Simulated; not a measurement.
Run this with the program through its Python package and show what comes out.

Script `scf_th.py`:
```python
"""Ground state of Th at the given structure."""

from pathlib import Path
import json
import warnings

import dft as az
import numpy as np

warnings.simplefilter("ignore", az.DeckWarning)

crystal = (
    az.Lattice.fcc(5.0843)
    .space_group(225)
    .atom("Th", (0.0, 0.0, 0.0))
    .primitive()
)

# the calculation
model = (
    crystal.calculation()
    .kpoints(length=22)
    .functional("r2scan")
    .occupations("Marzari-Vanderbilt", width=0.05)
    .density()
    .potential()
    .electron_localization_function()
    .output_files(volumetric_format="npy")
)
session = model.session()
planned = session.plan(threads=1)
res = planned.execute()
r = res.report

n_atoms = len(r["lattice"]["sites"])
print("F =", round(r["free_energy_ev"], 4), "eV for", n_atoms, "atoms")
print("E(sigma -> 0) =", round(r["energy_sigma0_ev"], 4), "eV, TS =", round(r["entropy_ts_ev"], 5), "eV")
print("closed by", r["closed_by"], "after", r["n_iterations"], "iterations")

folder = Path(res.write_results("fields"))
for name in sorted(p.name for p in folder.glob("*.npy")):
    field = np.load(folder / name)
    print(f"{name:16s} {str(field.shape):16s} min {field.min():10.4f}  mean {field.mean():10.4f}  max {field.max():10.4f}")

keep = ["free_energy_ev", "energy_sigma0_ev", "fermi_energy_ev", "n_iterations", "converged", "magnetization_mub", "n_kpoints"]
with open("th.json", "w") as handle:
    json.dump({key: r[key] for key in keep}, handle, indent=1)

print(model.to_yaml())
```

Output of `python scf_th.py`:
```text
F = -13244.5673 eV for 1 atoms
E(sigma -> 0) = -13244.5674 eV, TS = -0.00025 eV
closed by deck_thresholds after 6 iterations
elf.npy          (27, 27, 27)     min     0.0000  mean     0.3771  max     0.8288
rho.npy          (27, 27, 27)     min     0.1114  mean     0.3652  max     1.5865
v_es.npy         (27, 27, 27)     min   -82.0917  mean     5.2940  max    19.2640
v_tot.npy        (27, 27, 27)     min  -135.5642  mean    -6.8282  max    10.5003
crystal:
  lattice:
    bravais: fcc
    a: 5.0843
  space_group: 225
  atoms:
    - { symbol: Th, position: [0.0, 0.0, 0.0] }
  reduce_to_primitive: true
kpoints:
  mp_grid:
    grid: [7, 7, 7]
hamiltonian:
  xc: r2scan
scf:
  occupations:
    method: cold
    width: 0.05
output:
  write_density: true
  write_potential: true
  volumetric_format: npy
  elf: true
```

File `th.json` afterwards:
```json
{
 "free_energy_ev": -13244.567303202022,
 "energy_sigma0_ev": -13244.567385972128,
 "fermi_energy_ev": 15.468896429658566,
 "n_iterations": 6,
 "converged": true,
 "magnetization_mub": 0.0,
 "n_kpoints": 20
}
```

Total energies depend on the potentials; only differences at equal settings carry meaning. A total without «per atom» is that of the cell as typed. The negative TS is no error: cold and Methfessel-Paxton smearing have a generalised entropy. The mesh is modest for a metal, so energies can be off by several to tens of meV an atom and pressures by half a GPa or more; differences at equal mesh fare better. Spin-orbit coupling, which matters for elements this heavy, is left out. Densities and potentials on the grid are those of the valence electrons, and inside the cores they hang on the potentials used.

(Lines on the test bed's own set-up are left out of the output.)

Of two timed runs behind this, the shorter took 0.78 s of wall time and the longer 1.3 s, on one thread (processor not recorded). The program was a development build.
